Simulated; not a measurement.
Competing collinear orders in GdBi (Fm-3m)

```yaml
crystal:
  lattice:
    - [0.00000, 3.19415, 3.19415]
    - [-3.19415, 3.19415, 0.00000]
    - [-3.19415, -3.19415, 6.38830]
  atoms:
    - { symbol: Gd, position: [0.00000, 0.00000, 0.00000] }
    - { symbol: Gd, position: [0.00000, 0.50000, 0.50000] }
    - { symbol: Bi, position: [0.50000, 0.25000, 0.75000] }
    - { symbol: Bi, position: [0.50000, 0.75000, 0.25000] }
```

Geometry: a structure from the Materials Project, repeated to hold the magnetic orders; nothing is relaxed.

Functional, mesh and filling: PBE, 8×8×8 k mesh, Fermi–Dirac smearing of 0.08 eV. PAW means the program on its default frozen-core files; LAPW is all-electron LAPW. Site moments are integrated in spheres about the atoms, whose radii differ between the methods. Start moments of the first PAW run (μB): Gd1 7, Gd2 7.

Energies count from the run that starts all moments parallel. Patterns list the atoms that start with 0.5 μB or more.

| start | ΔF PAW (meV/atom) | ΔF LAPW (meV/atom) | largest moment, PAW (μB) | M, PAW (μB/cell) | order at the end, PAW | P, PAW (GPa) |
| --- | --- | --- | --- | --- | --- | --- |
| Gd1↑, Gd2↑ | 0.0 | 0.0 | 6.93 | 13.91 | kept | 0.5 |
| Gd1↑, Gd2↓ | -1.4 | – | 6.96 | 0.00 | kept | 0.5 |
| no spin polarisation | +3660.9 | – | 0.00 | 0.00 | – | 1.0 |

Question: Map the PAW energies of the orders that kept their pattern on E = −Σ J s_i s_j over ordered pairs, with couplings only between Gd atoms 4.52 Å apart. What J follows?

Answer: Per Gd atom, ΔE = Σ J·(n_parallel state − n_order), where n is the mean of Σ s_i s_j over a shell: Gd1↑, Gd2↓ has ΔE = -2.8 meV and Δn = 12.0. This gives J(4.52 Å) = -0.23 meV, which fits exactly since there are as many orders as couplings. All other shells are lumped into these numbers, so they are effective couplings.

The lowest of these ends as follows. Site moments (μB): Gd1 6.96, Gd2 -6.96, Bi3 0.00, Bi4 0.00. Cell moment 0.00 μB. The next state lies within 2 meV per atom or changes place at zero smearing, so the order of the two isn't settled. Orders of other supercells weren't tried and can lie lower.

Without U a semilocal functional puts the f levels too near the Fermi level, which can change moments and the order of magnetic states; site and cell moments are spin moments. Spin–orbit coupling is left out although heavy atoms are present. With open f shells a run can end in a state that isn't the lowest. These are results for the start and cell typed. The real compound can order otherwise, in a larger cell, or not at all, since semilocal functionals at zero temperature often overstate magnetism. Left out because it may lie on a higher state: LAPW, start Gd1↑ Gd2↓.

Timing: 4 timed runs behind this (inputs of 4 atoms) needed 16 s to 3 min of wall time each, on 2 threads of Intel Xeon Platinum 8259CL (Skylake/Cascade Lake). Launch command: `dft run input.yaml --threads 2 --pin off --max-ram 6144MiB --backend cpu --events-out ev --progress --plain --runs-dir out`. The hosts were shared, so the times are rough. The program was a development build.
